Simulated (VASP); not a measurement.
A run of VASP 6.6.1:

INCAR

```
PREC     = Accurate       # precision mode
ENCUT    = 520            # plane-wave cutoff, eV
EDIFF    = 1E-6           # SCF threshold, eV
ISMEAR   = 1              # smearing method
SIGMA    = 0.06802846561497 # smearing width, eV
LREAL    = F              # projectors in reciprocal space
LASPH    = T              # aspherical terms in the spheres
NELM     = 150            # most SCF steps
ALGO     = Fast           # electronic algorithm
ISIF     = 2              # what is computed and relaxed
LWAVE    = F              # write WAVECAR
LCHARG   = F              # write CHGCAR
ISPIN    = 2              # spin polarisation
MAGMOM   = 0 2.9 0.15 0.15 0.15 # initial moments
LORBIT   = 11             # projections on sites
LMAXMIX  = 4              # l up to which the mixer works
GGA      = PE             # functional
NBANDS   = 30             # bands
```

KPOINTS

```
Automatic mesh
0
Gamma
  1 1 1
  0.5 0.5 0
```

Contents of POSCAR:

```
SrFeO3
1.0
    3.8288137933      0.0000000000      0.0000000000
    0.0000000000      3.8288137933      0.0000000000
    0.0000000000      0.0000000000      3.8288137933
Sr Fe O
1 1 3
Direct
    0.0000000000      0.0000000000      0.0000000000
    0.5000000000      0.5000000000      0.5000000000
    0.0000000000      0.5000000000      0.5000000000
    0.5000000000      0.0000000000      0.5000000000
    0.5000000000      0.5000000000      0.0000000000
```

Potentials or basis: VASP PAW PBE potentials, release 64 (Sr_sv, Fe, O).

Run with:

```console
$ cat potpaw_PBE.64/Sr_sv/POTCAR potpaw_PBE.64/Fe/POTCAR potpaw_PBE.64/O/POTCAR > POTCAR
$ mpirun -np 1 vasp_std > vasp.out
```

Hardware: 1 thread of Intel(R) Xeon(R) Platinum 8488C (Sapphire Rapids), with other jobs on the host.

Task: How long does it take, and how much memory?

Result: It took 14 s on 1 thread of Intel(R) Xeon(R) Platinum 8488C (Sapphire Rapids) (shared host), peak memory 0.16 GiB. Counts: scf iterations 17, k points 1.
